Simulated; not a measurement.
# C: rattled cells

The task, for C: compute energies and forces of randomly disturbed cells.

The COD entry's cell or inner coordinates are ideal or old and differ from later refinements, so a difference from it is no clean test against experiment.

Program: an electronic-structure code. Level of theory: DFT PBE+D3(BJ), scalar-relativistic, plane waves, PAW. These are calculated values, not measurements.

2 further runs of the same task are left out: 2 set aside as unsound or not needed.

## Step 1: The system as given

The structure is hexagonal, space group P6_3/mmc (No. 194). Conventional cell: a = 2.465 Å, b = 2.465 Å, c = 6.738 Å, α = 90.00°, β = 90.00°, γ = 120.00°. C (site symmetry -6m2) is surrounded by 3 C at 1.42 Å.

Coordinates:

```cif
data_structure
_symmetry_space_group_name_H-M 'P 1'
_symmetry_Int_Tables_number 1
_cell_length_a 2.4650
_cell_length_b 2.4650
_cell_length_c 6.7384
_cell_angle_alpha 90.000
_cell_angle_beta 90.000
_cell_angle_gamma 120.000
_cell_volume 35.46
loop_
_atom_site_label
_atom_site_type_symbol
_atom_site_fract_x
_atom_site_fract_y
_atom_site_fract_z
_atom_site_occupancy
C1 C 0.00000 0.00000 0.00250 1
C2 C 0.00000 0.00000 0.50250 1
C3 C 0.33333 0.66667 0.00250 1
C4 C 0.66667 0.33333 0.50250 1
```

It is the result of an earlier relaxation at this level (volume 8.86 Å³/atom; gap on the mesh: none (metal)).

## Step 2: The reference cell

Reference values: F = -1004.3405 eV; pressure -0.01 GPa; largest force 0.000 eV/Å; gap on the mesh none (metal). It was computed beforehand with the settings of the runs below.

## Step 3: The scan: rattled cells

All atoms are moved at random with no net shift, in some cells together with a random strain.

## Step 4: Point rms move = 0.194 Å

Contents of input.yaml:

```yaml
crystal:
  lattice:
    - [2.4649796655, 0.0, 0.0]
    - [-1.2324898327, 2.1347350101, 0.0]
    - [0.0, 0.0, 6.7384326307]
  atoms:
    - { symbol: C, position: [0.0765815153, 0.0210805149, 0.0182389718] }
    - { symbol: C, position: [0.0068040081, 0.0732087284, 0.5132206934] }
    - { symbol: C, position: [0.2394175398, 0.5965871361, -0.0218769531] }
    - { symbol: C, position: [0.6771969369, 0.3091236206, 0.500417288] }
basis:
  ecutwfc: 420
kpoints:
  mp_grid: { grid: [24, 24, 8] }
hamiltonian:
  xc: pbe
  dispersion: d3bj
scf:
  occupations: { method: gaussian, width: 0.15 }
output:
  forces: true
  stress: true
  eigenvalues: true
```

Command:

```console
> dft run input.yaml --threads 2 --pin off --max-ram 5120MiB --backend cpu --events-out ev --progress --plain --runs-dir out
```

The log of the run, shortened:

```text
Warning: RAYON_NUM_THREADS=2 ignored (pool sized by the plan → 2); use --threads N
[...]
Pseudopotentials: kind: paw
Pseudopotential: C, paw, valence charge 4, recommended cutoff 420 eV (normal), C.paw
Functional definition: PBE
[...]
Crystal: 4 atoms, lattice volume = 35.458 Å³
Basis set: ecut = 420 eV, 665 PW (Γ), exchange–correlation on 36×36×96 points (8 copies of the dense FFT grid, shifted against one another)
Bands: 12, of which v1, the nominal top of the filled ones, is band 8 counted from 1 (7 counted from 0)
Symmetry: 1 space group operations
Space group: P1 (ITA 1), of the structure as read, at distance tolerance 3.3e-5 Å
k-points: 2308 of 4608 (time reversal used)
[...]
SCF iter   1: F=—  HF=-1000.264672 eV  |F-HF|=—  |Δ(HF+E_count)|=         —  Δρ=1.08e-2  dr2=3.38e-2  ethr=1.77e-3  ⟨swp⟩=5.3  Hψ=157477  notcnv=0
[...]
SCF iter   7: F=-1000.261125 eV  HF=-1000.261125 eV  |F-HF|=1.66e-9  |Δ(HF+E_count)|=   8.93e-8  Δρ=3.79e-6  dr2=1.83e-9  ethr=4.64e-10  ⟨swp⟩=2.7  Hψ=107016  notcnv=0
[...]
SCF converged after 7 iterations
Free energy (F): -1000.261125 eV
[...]
E sigma→0 (E₀):  -1000.258689 eV
Entropy (-TS):   -0.004873 eV (-1.218 meV/atom)
Fermi energy:    6.952696 eV
[...]
--- Forces (eV/Å), atoms counted from 1 ---
  atom   1  C     -4.76326142    -4.13958847    -1.86177712
  atom   2  C     10.30903105    -8.48480327    -0.84115273
  atom   3  C      4.78174173     4.14796554     1.91168669
  atom   4  C    -10.32750615     8.47641788     0.79135241
[...]
--- Stress (GPa, compression-positive) ---
       48.328338     -18.597300      -1.801242
      -18.597286      32.145104      -8.195627
       -1.801239      -8.195631      -2.838769
  P = ⅓ Tr σ = 25.8782 GPa (258.782 kbar)
--- Band table (eV; the first three rows and the last of 2308) ---
  k-point 0: bands = ["-12.8396", "-12.5444", "-1.7419", "-0.0922", "0.2169", "0.7579", "7.8890", "9.1732", "9.7269", "10.7198", "10.8443", "17.0156"]
[...]
```

Wall time 64 s (2 threads of Intel Xeon Platinum 8175M at 2.50GHz (Skylake/Cascade Lake), shared host); peak memory 1.4 GiB.

## Step 5: Point rms move = 0.093 Å

Contents of input.yaml:

```yaml
crystal:
  lattice:
    - [2.3554567274, 0.0512171176, -0.1611676052]
    - [-1.1333730387, 2.3397232218, 0.2215835625]
    - [-0.4405785027, 0.4450750929, 6.3301109236]
  atoms:
    - { symbol: C, position: [0.0139822779, 0.0260592884, 0.01663161] }
    - { symbol: C, position: [0.0089613224, 0.0355761067, 0.4970121589] }
    - { symbol: C, position: [0.312039353, 0.6401958559, -0.0072633657] }
    - { symbol: C, position: [0.6650170466, 0.2981687489, 0.5036195967] }
basis:
  ecutwfc: 420
kpoints:
  mp_grid: { grid: [24, 24, 8] }
hamiltonian:
  xc: pbe
  dispersion: d3bj
scf:
  occupations: { method: gaussian, width: 0.15 }
output:
  forces: true
  stress: true
  eigenvalues: true
```

Command:

```console
> dft run input.yaml --threads 2 --pin off --max-ram 5120MiB --backend cpu --events-out ev --progress --plain --runs-dir out
```

The log of the run, shortened:

```text
Warning: RAYON_NUM_THREADS=2 ignored (pool sized by the plan → 2); use --threads N
[...]
[... 3 set-up lines as earlier in the session ...]
[...]
Crystal: 4 atoms, lattice volume = 34.931 Å³
Basis set: ecut = 420 eV, 679 PW (Γ), exchange–correlation on 32×36×90 points (8 copies of the dense FFT grid, shifted against one another)
Bands: 12, of which v1, the nominal top of the filled ones, is band 8 counted from 1 (7 counted from 0)
[... 2 set-up lines as earlier in the session ...]
k-points: 2308 of 4608 (time reversal used)
[...]
SCF iter   1: F=—  HF=-1001.843017 eV  |F-HF|=—  |Δ(HF+E_count)|=         —  Δρ=7.18e-3  dr2=3.17e-2  ethr=1.77e-3  ⟨swp⟩=4.6  Hψ=149547  notcnv=0
[...]
SCF iter   7: F=-1001.835801 eV  HF=-1001.835801 eV  |F-HF|=4.07e-9  |Δ(HF+E_count)|=   2.79e-7  Δρ=5.99e-6  dr2=7.68e-9  ethr=6.25e-10  ⟨swp⟩=6.3  Hψ=138324  notcnv=0
[...]
SCF converged after 7 iterations
Free energy (F): -1001.835801 eV
[...]
E sigma→0 (E₀):  -1001.835070 eV
Entropy (-TS):   -0.001463 eV (-0.366 meV/atom)
Fermi energy:    7.041569 eV
[...]
--- Forces (eV/Å), atoms counted from 1 ---
  atom   1  C     -0.15675138    -4.98658659    -2.63173435
  atom   2  C      4.60024445    -5.59089310    -0.21575219
  atom   3  C      0.19173014     4.99014269     2.66069511
  atom   4  C     -4.63522240     5.58733712     0.18690099
[...]
--- Stress (GPa, compression-positive) ---
       49.989280     -18.561833      -4.979047
      -18.561831     -75.957625      -6.267314
       -4.979047      -6.267313       2.780831
  P = ⅓ Tr σ = -7.7292 GPa (-77.292 kbar)
--- Band table (eV; the first three rows and the last of 2308) ---
  k-point 0: bands = ["-12.0322", "-11.4835", "-1.2846", "1.5695", "1.9577", "2.3227", "6.1609", "6.8794", "9.3666", "12.1082", "13.7908", "14.3690"]
[...]
```

Wall time 57 s (2 threads of Intel Xeon Platinum 8175M at 2.50GHz (Skylake/Cascade Lake), shared host); peak memory 1.4 GiB.

## Step 6: The scan collected

The scan, with free energies counted from the undisturbed cell:

```csv
rms move (Å),ΔE (meV/atom),largest force (eV/Å),shortest distance (Å),pressure (GPa)
0.000,0.0,0.00,1.42,0.0
0.093,626.2,7.26,1.27,-7.7
0.194,1019.9,13.38,1.22,25.9
```

## Step 7: What came out

```
      quantity                                      value
costliest cell  1019.9 meV/atom at an rms move of 0.194 Å
```

The cost runs from 626.2 to 1019.9 meV/atom. Energy over the square of the rms move lies between 27.0 and 71.8 eV/Å² per atom; a harmonic solid under isotropic random moves would keep it roughly constant, while strain and close contacts change it.
